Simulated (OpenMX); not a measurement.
An input for OpenMX 3.8.5 (SnP):

File SnP.dat:

```
System.CurrrentDirectory             ./
System.Name                          SnP
DATA.PATH                            ./DFT_DATA13
level.of.stdout                      1
level.of.fileout                     0
Species.Number                       2
<Definition.of.Atomic.Species
  Sn  Sn7.0-s3p2d2           Sn_PBE13
  P   P7.0-s2p2d1f1          P_PBE13
Definition.of.Atomic.Species>

Atoms.Number                         2
Atoms.SpeciesAndCoordinates.Unit     FRAC
<Atoms.SpeciesAndCoordinates
    1  Sn    0.0096050000   -0.0137020000   -0.0022360000   7.250  6.750     0.00    0.00    0.00    0.00  0  off
    2  P     0.5445980000    0.5398330000   -0.0093020000   2.500  2.500     0.00    0.00    0.00    0.00  0  off
Atoms.SpeciesAndCoordinates>

Atoms.UnitVectors.Unit               Ang
<Atoms.UnitVectors
    -1.9203422812    1.9203422812    3.0350411077
     1.9203422812   -1.9203422812    3.0350411077
     1.9203422812    1.9203422812   -3.0350411077
Atoms.UnitVectors>

scf.XcType                           GGA-PBE
scf.SpinPolarization                 nc
scf.SpinOrbit.Coupling               on
scf.ElectronicTemperature            580.226
scf.energycutoff                     500.0
scf.maxIter                          100
scf.EigenvalueSolver                 band
scf.Kgrid                            8 8 8
scf.Mixing.Type                      rmm-diisk
scf.Init.Mixing.Weight               0.05
scf.Min.Mixing.Weight                0.001
scf.Max.Mixing.Weight                0.3
scf.Mixing.History                   25
scf.Mixing.StartPulay                8
scf.criterion                        1.0e-7
MD.Type                              Opt
MD.maxIter                           12
MD.Opt.criterion                     1.0e-3
MD.Opt.DIIS.History                  3
MD.Opt.StartDIIS                     10
MD.Opt.EveryDIIS                     200
scf.stress.tensor                    on
```

Potentials or basis: OpenMX 2013 PBE set, Sn7.0-s3p2d2, P7.0-s2p2d1f1, grid cutoff 500 Ry.

Launch:

```sh
$ openmx SnP.dat -nt 1 > SnP.std
```

Problem. What does the program do with it?

Solution. The run stopped without a result. It printed:

SnP.std:

```text
*******************************************************
 Welcome to OpenMX   Ver. 3.8.5
 Copyright (C), 2002-2014, T. Ozaki
 OpenMX comes with ABSOLUTELY NO WARRANTY.
 This is free software, and you are welcome to
 redistribute it under the constitution of the GNU-GPL.
*******************************************************

The fractional coordinate of b-axis for atom 1 was translated within the range (0 to 1).
The fractional coordinate of c-axis for atom 1 was translated within the range (0 to 1).
The fractional coordinate of c-axis for atom 2 was translated within the range (0 to 1).
Automatic determination of Kerker_factor:   0.607269762031

'Non-collinear calculation is not compatible with stress calculation.
```
